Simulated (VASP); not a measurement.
# CeH2 (Fm-3m) in VASP: further runs

The runs below take CeH2 through single point, with PBE.

All numbers are computed with VASP 6.6.1; they aren't measurements. Logs are shortened: lines on timing, memory, paths and dates and some standing lists are left out, and cuts for length are marked.

## 1. The crystal as given

Symmetry: Fm-3m, No. 225, cubic system. Conventional cell: a = 5.590 Å, b = 5.590 Å, c = 5.590 Å, α = 90.00°, β = 90.00°, γ = 90.00°. Around Ce (site symmetry m-3m) lie 8 H at 2.42 Å. H (site symmetry -43m) has 4 Ce at 2.42 Å as nearest neighbours.

## 2. Single point, PBE, collinear spin, ferromagnetic start

INCAR reads:

```
SYSTEM = CeH2
ADDGRID  = .FALSE.      
ALGO     = Normal         ! electronic algorithm
EDIFF    = 1E-8           ! SCF threshold, eV
ENCUT    = 900            ! plane-wave cutoff, eV
GGA      = PE             ! functional
ISIF     = 2              ! what is computed and relaxed
ISMEAR   = 0              ! smearing method
ISPIN    = 2              ! spin polarisation
LASPH    = .TRUE.         ! aspherical terms in the spheres
LCHARG   = .FALSE.        ! write CHGCAR
LMAXMIX  = 6              ! l up to which the mixer works
LORBIT   = 11             ! projections on sites
LREAL    = .FALSE.        ! projectors in reciprocal space
LWAVE    = .FALSE.        ! write WAVECAR
MAGMOM   = 1 0 0          ! initial moments
NBANDS   = 18             ! bands
NELM     = 100            ! most SCF steps
PREC     = Accurate       ! precision mode
SIGMA    = 0.02           ! smearing width, eV
```

KPOINTS reads:

```
k-points
0
G
  7 7 7
  0 0 0
```

POSCAR reads:

```
CeH2
1.0
    0.0000000000      2.7950000000      2.7950000000
    2.7950000000      0.0000000000      2.7950000000
    2.7950000000      2.7950000000      0.0000000000
Ce H
1 2
Direct
    0.0000000000      0.0000000000      0.0000000000
    0.7500000000      0.7500000000      0.7500000000
    0.2500000000      0.2500000000      0.2500000000
```

Potentials or basis: VASP PAW PBE potentials, release 64 (Ce, H).

The run is started by

```
$ cat potpaw_PBE.64/Ce/POTCAR potpaw_PBE.64/H/POTCAR > POTCAR
$ mpirun -np 1 vasp_std > vasp.out
```

OUTCAR:

```text
SYSTEM = CeH2
   EDIFF = 1E-8
   ENCUT = 900
   GGA = PE
   ISIF = 2
   ISMEAR = 0
   ISPIN = 2
   LASPH = .TRUE.
   LORBIT = 11
   LREAL = .FALSE.
   NELM = 100
   PREC = Accurate

 ion  position               nearest neighbor table
   1  0.000  0.000  0.000-
   2  0.750  0.750  0.750-
   3  0.250  0.250  0.250-

  LATTYP: Found a face centered cubic cell.
 ALAT       =     5.5900000000

  Lattice vectors:

 A1 = (   0.0000000000,   2.7950000000,   2.7950000000)
 A2 = (   2.7950000000,   0.0000000000,   2.7950000000)
 A3 = (   2.7950000000,   2.7950000000,   0.0000000000)

Analysis of symmetry for initial positions (statically):
=====================================================================
 Subroutine PRICEL returns:
 Original cell was already a primitive cell.

 Routine SETGRP: Setting up the symmetry group for a
 face centered cubic supercell.

 Subroutine GETGRP returns: Found 48 space group operations
 (whereof 48 operations were pure point group operations)
 out of a pool of 48 trial point group operations.

The static configuration has the point symmetry O_h .

Analysis of symmetry for dynamics (positions and initial velocities):
=====================================================================
 Subroutine PRICEL returns:
 Original cell was already a primitive cell.

 Routine SETGRP: Setting up the symmetry group for a
 face centered cubic supercell.

 Subroutine GETGRP returns: Found 48 space group operations
 (whereof 48 operations were pure point group operations)
 out of a pool of 48 trial point group operations.

The dynamic configuration has the point symmetry O_h .

Analysis of structural, dynamic, and magnetic symmetry:
=====================================================================
 Subroutine PRICEL returns:
 Original cell was already a primitive cell.

 Routine SETGRP: Setting up the symmetry group for a
 face centered cubic supercell.

 Subroutine GETGRP returns: Found 48 space group operations
 (whereof 48 operations were pure point group operations)
 out of a pool of 48 trial point group operations.

The overall configuration has the point symmetry O_h .

 Subroutine INISYM returns: Found 48 space group operations
 (whereof 48 operations are pure point group operations),
 and found     1 'primitive' translations

----------------------------------------------------------------------------------------

                                     Primitive cell

  volume of cell :      43.6692

  direct lattice vectors                    reciprocal lattice vectors
     0.000000000  2.795000000  2.795000000    -0.178890877  0.178890877  0.178890877
     2.795000000  0.000000000  2.795000000     0.178890877 -0.178890877  0.178890877
     2.795000000  2.795000000  0.000000000     0.178890877  0.178890877 -0.178890877

  length of vectors
     3.952726907  3.952726907  3.952726907     0.309848087  0.309848087  0.309848087

  position of ions in fractional coordinates (direct lattice)
     0.000000000  0.000000000  0.000000000
     0.750000000  0.750000000  0.750000000
     0.250000000  0.250000000  0.250000000

  ion indices of the primitive-cell ions
   primitive index   ion index
                 1           1
                 2           2
                 3           3

----------------------------------------------------------------------------------------

 KPOINTS: k-points

Automatic generation of k-mesh.
 Grid dimensions read from file:
 generate k-points for:    7    7    7

 Generating k-lattice:

  Cartesian coordinates                     Fractional coordinates (reciprocal lattice)
    -0.025555840  0.025555840  0.025555840     0.142857143  0.000000000  0.000000000
     0.025555840 -0.025555840  0.025555840     0.000000000  0.142857143  0.000000000
     0.025555840  0.025555840 -0.025555840     0.000000000  0.000000000  0.142857143

  Length of vectors
     0.044264012  0.044264012  0.044264012

  Shift w.r.t. Gamma in fractional coordinates (k-lattice)
     0.000000000  0.000000000  0.000000000

 Subroutine IBZKPT returns following result:
 ===========================================

 Found     20 irreducible k-points:

 Following reciprocal coordinates:
            Coordinates               Weight
  0.000000  0.000000  0.000000      1.000000
  0.142857  0.000000  0.000000      8.000000
  0.285714  0.000000  0.000000      8.000000
  0.428571  0.000000  0.000000      8.000000
  0.142857  0.142857  0.000000      6.000000
  0.285714  0.142857  0.000000     24.000000
[... 12 lines left out ...]
 -0.428571  0.428571  0.142857     24.000000
 -0.285714  0.428571  0.142857     24.000000
   k-points           NKPTS =     20   k-points in BZ     NKDIM =     20   number of bands    NBANDS=     18
   number of dos      NEDOS =    301   number of ions     NIONS =      3
   total plane-waves  NPLWV =  64000
   dimension x,y,z NGX =    40 NGY =   40 NGZ =   40
   dimension x,y,z NGXF=    80 NGYF=   80 NGZF=   80
   ions per type =               1   2
   NGX,Y,Z   is equivalent  to a cutoff of  16.82, 16.82, 16.82 a.u.
   NGXF,Y,Z  is equivalent  to a cutoff of  33.65, 33.65, 33.65 a.u.
 SYSTEM =  CeH2
   PREC   = accura    normal or accurate (medium, high low for compatibility)
   ISTART =      0    job   : 0-new  1-cont  2-samecut
   ICHARG =      2    charge: 1-file 2-atom 10-const
   ISPIN  =      2    spin polarized calculation?
   LNONCOLLINEAR =      F non collinear calculations
   LSORBIT =      F    spin-orbit coupling
   LASPH  =      T    aspherical Exc in radial PAW
   ENCUT  =  900.0 eV  66.15 Ry    8.13 a.u.   9.67  9.67  9.67*2*pi/ulx,y,z
   NELM   =    100;   NELMIN=  2; NELMDL= -5     # of ELM steps
   EDIFF  = 0.1E-07   stopping-criterion for ELM
   LREAL  =      F    real-space projection
   EDIFFG = 0.1E-06   stopping-criterion for IOM
   NSW    =      0    number of steps for IOM
   IBRION =     -1    ionic relax: 0-MD 1-quasi-New 2-CG
[... 8 lines left out ...]
   EMIN   =  10.00;   EMAX   =-10.00  energy-range for DOS
   EFERMI =   0.00;   METHOD = LEGACY
   ISMEAR =     0;   SIGMA  =   0.02  broadening in eV -4-tet -1-fermi 0-gaus
   EFERMI_NEDOS =   21; number of points for ismear=-14 and -15
   IALGO  =     38    algorithm
   IMIX   =      4    mixing-type and parameters
     AMIX     =   0.40;   BMIX     =  1.00
     AMIX_MAG =   1.60;   BMIX_MAG =  1.00
  volume/ion in A,a.u.               =      14.56        98.23
  Fermi-wavevector in a.u.,A,eV,Ry     =   1.120450  2.117343 17.080856  1.255408
  Thomas-Fermi vector in A             =   2.257096
   LORBIT       =     11    0 simple, 1 ext, 2 COOP (PROOUT), +10 PAW based schemes
   GGA     = PE    functional components
   LHFCALC =     F    Hartree Fock is set to
   AEXX    =    0.0000 exact exchange contribution
   IVDW    =     0    specifies the selected vdW correction
   LEPSILON=     F    determine dielectric tensor
   LRPA    =     F    only Hartree local field effects (RPA)
 spin polarized calculation
 Gauss-broadening in eV      SIGMA  =   0.02
  energy-cutoff  :      900.00
  volume of cell :       43.67
 maximum number of plane-waves:      2698
   NGX = 19   NGY = 19   NGZ = 19

 number of electron      14.0000000 magnetization       0.8183704

 Free energy of the ion-electron system (eV)
  ---------------------------------------------------
  ext. energy  EPLUGINS =         0.00000000
  ---------------------------------------------------
  free energy    TOTEN  =       -14.18501252 eV

  energy without entropy =      -14.18326809  energy(sigma->0) =      -14.18414030

 E-fermi :   5.3593     XC(G=0):  -9.7246

 val. band max:        5.3582981476   @ k =  -0.4286   0.4286   0.1429
 cond. band min:       5.3751983978   @ k =   0.4286   0.0000   0.0000
 fundamental gap:      0.0169002502
 Fermi energy:         5.3593468977

 spin component 1

 k-point     1 :       0.0000    0.0000    0.0000
  band No.  band energies     occupation
      1     -29.6068      1.00000
      2     -11.9554      1.00000
      3     -11.9554      1.00000
      4     -11.9554      1.00000
      5      -1.1488      1.00000
      6       2.8562      1.00000
[... 10 lines left out ...]
     17       8.6736      0.00000
     18       8.6736      0.00000

 k-point     2 :       0.1429    0.0000    0.0000
  band No.  band energies     occupation
      1     -29.5911      1.00000
      2     -12.1275      1.00000
      3     -11.9744      1.00000
      4     -11.9744      1.00000
      5      -0.7389      1.00000
      6       2.3918      1.00000
[... 10 lines left out ...]
     17       8.5186      0.00000
     18       8.5186      0.00000

 k-point     3 :       0.2857    0.0000    0.0000
  band No.  band energies     occupation
      1     -29.5555      1.00000
      2     -12.4875      1.00000
      3     -12.0165      1.00000
      4     -12.0165      1.00000
      5      -0.0050      1.00000
      6       1.9862      1.00000
[... 328 lines left out ...]
 k-point    19 :      -0.4286    0.4286    0.1429
  band No.  band energies     occupation
      1     -29.4990      1.00000
      2     -12.6678      1.00000
      3     -12.3190      1.00000
      4     -12.2076      1.00000
      5       0.9609      1.00000
      6       1.9798      1.00000
[... 10 lines left out ...]
     17      10.7489      0.00000
     18      12.4106      0.00000

 k-point    20 :      -0.2857    0.4286    0.1429
  band No.  band energies     occupation
      1     -29.4965      1.00000
      2     -12.5533      1.00000
      3     -12.4829      1.00000
      4     -12.1966      1.00000
      5       1.2702      1.00000
      6       1.7431      1.00000
[... 10 lines left out ...]
     17      11.0847      0.00000
     18      11.7486      0.00000
 Fermi energy:         5.3593468977

 spin component 2

 k-point     1 :       0.0000    0.0000    0.0000
  band No.  band energies     occupation
      1     -29.2447      1.00000
      2     -11.6659      1.00000
      3     -11.6659      1.00000
      4     -11.6659      1.00000
      5      -1.0766      1.00000
      6       2.9161      1.00000
[... 10 lines left out ...]
     17       8.8697      0.00000
     18       8.8697      0.00000

 k-point     2 :       0.1429    0.0000    0.0000
  band No.  band energies     occupation
      1     -29.2285      1.00000
      2     -11.8435      1.00000
      3     -11.6854      1.00000
      4     -11.6854      1.00000
      5      -0.6657      1.00000
      6       2.4366      1.00000
[... 10 lines left out ...]
     17       8.7195      0.00000
     18       8.7195      0.00000

 k-point     3 :       0.2857    0.0000    0.0000
  band No.  band energies     occupation
      1     -29.1917      1.00000
      2     -12.2141      1.00000
      3     -11.7286      1.00000
      4     -11.7286      1.00000
      5       0.0576      1.00000
      6       2.0325      1.00000
[... 328 lines left out ...]
 k-point    19 :      -0.4286    0.4286    0.1429
  band No.  band energies     occupation
      1     -29.1333      1.00000
      2     -12.4005      1.00000
      3     -12.0397      1.00000
      4     -11.9242      1.00000
      5       0.9956      1.00000
      6       2.0387      1.00000
[... 10 lines left out ...]
     17      10.9188      0.00000
     18      12.5889      0.00000

 k-point    20 :      -0.2857    0.4286    0.1429
  band No.  band energies     occupation
      1     -29.1308      1.00000
      2     -12.2823      1.00000
      3     -12.2089      1.00000
      4     -11.9129      1.00000
      5       1.3127      1.00000
      6       1.7908      1.00000
[... 10 lines left out ...]
     17      11.2615      0.00000
     18      11.9095      0.00000

------------------------ aborting loop because EDIFF is reached ----------------------------------------

  FORCE on cell =-STRESS in cart. coord.  units (eV):
  Direction    XX          YY          ZZ          XY          YZ          ZX
  --------------------------------------------------------------------------------------
  -------------------------------------------------------------------------------------
  Total       -1.1308303     -1.1308303     -1.1308303     -0.0000000     -0.0000000     -0.0000000
  in kB      -41.4889636    -41.4889636    -41.4889636     -0.0000000     -0.0000000     -0.0000000
  external PRESSURE =     -41.4889636 kB  Pullay stress =       0.0000000 kB

 VOLUME and BASIS-vectors are now :
 -----------------------------------------------------------------------------
  energy-cutoff  :      900.00
  volume of cell :       43.67
      direct lattice vectors                 reciprocal lattice vectors
     0.000000000  2.795000000  2.795000000    -0.178890877  0.178890877  0.178890877
     2.795000000  0.000000000  2.795000000     0.178890877 -0.178890877  0.178890877
     2.795000000  2.795000000  0.000000000     0.178890877  0.178890877 -0.178890877

 POSITION                                       TOTAL-FORCE (eV/Angst)
 -----------------------------------------------------------------------------------
      0.00000      0.00000      0.00000         0.000000      0.000000      0.000000
      4.19250      4.19250      4.19250         0.000000      0.000000      0.000000
      1.39750      1.39750      1.39750        -0.000000     -0.000000     -0.000000
 -----------------------------------------------------------------------------------
    total drift:                               -0.000000      0.000000      0.000000

  FREE ENERGIE OF THE ION-ELECTRON SYSTEM (eV)
  ---------------------------------------------------
  free  energy   TOTEN  =       -14.1850125166 eV

  energy  without entropy=      -14.1832680886  energy(sigma->0) =      -14.18414030

 total charge

# of ion       s       p       d       f       tot
--------------------------------------------------
    1        2.040   5.729   0.713   1.031   9.513
    2        0.538   0.005   0.000   0.000   0.543
    3        0.538   0.005   0.000   0.000   0.543
--------------------------------------------------
tot          3.116   5.739   0.713   1.031  10.599

 magnetization (x)

# of ion       s       p       d       f       tot
--------------------------------------------------
    1       -0.001  -0.001   0.012   0.731   0.741
    2       -0.004   0.000   0.000   0.000  -0.004
    3       -0.004   0.000   0.000   0.000  -0.004
--------------------------------------------------
tot         -0.010  -0.001   0.012   0.731   0.733
```

Wall time 58 s (1 thread of Intel Xeon 6975P-C (Granite Rapids), shared host); peak memory 0.33 GiB.

Results:

```
Free energy                                           : -14.1850 eV
Pressure                                              : -4.1 GPa
Band gap on the k mesh                                : none (metal or under the smearing width)
Net moment                                            : 0.82 μB per cell
Site moments                                          : Ce +0.74; H -0.00 μB
Valence electrons inside the program's atomic spheres : Ce 9.51; H 0.54
```

Caveat: the magnetic or orbital state may not be the lowest; spin-orbit coupling is left out, which moves the levels of the heavy elements; without U or exact exchange the f levels are misplaced, which can close gaps and shift moments and volumes.

## 3. Single point, PBE, collinear spin, ferromagnetic start

INCAR, as its differences from that of step 2:

```diff
@@ -3,4 +3,4 @@
 ALGO     = Normal         ! electronic algorithm
-EDIFF    = 1E-8           ! SCF threshold, eV
-ENCUT    = 900            ! plane-wave cutoff, eV
+EDIFF    = 1E-6           ! SCF threshold, eV
+ENCUT    = 250            ! plane-wave cutoff, eV
 GGA      = PE             ! functional
@@ -19,2 +19,2 @@
 PREC     = Accurate       ! precision mode
-SIGMA    = 0.02           ! smearing width, eV
+SIGMA    = 0.05           ! smearing width, eV
```

KPOINTS reads:

```
k-points
0
G
  2 2 2
  0 0 0
```

POSCAR is that of step 2.

Potentials or basis: VASP PAW PBE potentials, release 64 (Ce, H).

The run is started by

```
$ cat potpaw_PBE.64/Ce/POTCAR potpaw_PBE.64/H/POTCAR > POTCAR
$ mpirun -np 1 vasp_std > vasp.out
```

Run time: 11 s. Hardware: 1 thread of Intel Xeon 6975P-C (Granite Rapids), shared host; peak memory 0.13 GiB.

The run converged, but a check on its numbers failed (symmetry, net force, bounds or a known fault of this set-up), so they aren't taken as properties of the crystal.

Caveat: the k mesh is coarse (spacing up to 0.97 Å⁻¹), so the values aren't converged; the cutoff lies under the usual one of these potentials, so the numbers hold a large basis-set error; the magnetic or orbital state may not be the lowest; spin-orbit coupling is left out, which moves the levels of the heavy elements; without U or exact exchange the f levels are misplaced, which can close gaps and shift moments and volumes.

## 4. Single point, PBE, collinear spin, ferromagnetic start

INCAR, as its differences from that of step 3:

```diff
@@ -4,3 +4,3 @@
 EDIFF    = 1E-6           ! SCF threshold, eV
-ENCUT    = 250            ! plane-wave cutoff, eV
+ENCUT    = 300            ! plane-wave cutoff, eV
 GGA      = PE             ! functional
```

KPOINTS is that of step 3.

POSCAR is that of step 3.

The run is started by

```
$ cat potpaw_PBE.64/Ce/POTCAR potpaw_PBE.64/H/POTCAR > POTCAR
$ mpirun -np 1 vasp_std > vasp.out
```

It took 9.7 s on 1 thread of Intel Xeon 6975P-C (Granite Rapids), shared host; peak memory 0.14 GiB.

The run converged, but some of its settings lie outside the range that counts as converged, so its numbers aren't taken as properties of the crystal.

Results:

* Free energy: -14.0062 eV
* Band gap on the k mesh: none (metal or under the smearing width)
* Net moment: 1.25 μB per cell
* Site moments: Ce +1.09; H -0.01 μB
* Valence electrons inside the program's atomic spheres: Ce 9.53; H 0.57

Caveat: the k mesh is coarse (spacing up to 0.97 Å⁻¹), so the values aren't converged; the cutoff is under 1.25 times the usual one of these potentials, so pressure, stress and relaxed cells hold a basis-set (Pulay) error; the magnetic or orbital state may not be the lowest; spin-orbit coupling is left out, which moves the levels of the heavy elements; without U or exact exchange the f levels are misplaced, which can close gaps and shift moments and volumes.

## 5. Single point, PBE, collinear spin, ferromagnetic start

INCAR, as its differences from that of step 4:

```diff
@@ -4,3 +4,3 @@
 EDIFF    = 1E-6           ! SCF threshold, eV
-ENCUT    = 300            ! plane-wave cutoff, eV
+ENCUT    = 400            ! plane-wave cutoff, eV
 GGA      = PE             ! functional
```

KPOINTS is that of step 4.

POSCAR is that of step 4.

The run is started by

```
$ cat potpaw_PBE.64/Ce/POTCAR potpaw_PBE.64/H/POTCAR > POTCAR
$ mpirun -np 1 vasp_std > vasp.out
```

It took 14 s on 1 thread of Intel Xeon 6975P-C (Granite Rapids), shared host; peak memory 0.18 GiB.

The run converged, but some of its settings lie outside the range that counts as converged, so its numbers aren't taken as properties of the crystal.

What came out:

* Free energy: -14.0308 eV
* Pressure: 0.5 GPa
* Band gap on the k mesh: none (metal or under the smearing width)
* Net moment: 1.25 μB per cell
* Site moments: Ce +1.10; H -0.01 μB
* Valence electrons inside the program's atomic spheres: Ce 9.54; H 0.56

Caveat: the k mesh is coarse (spacing up to 0.97 Å⁻¹), so the values aren't converged; the magnetic or orbital state may not be the lowest; spin-orbit coupling is left out, which moves the levels of the heavy elements; without U or exact exchange the f levels are misplaced, which can close gaps and shift moments and volumes.
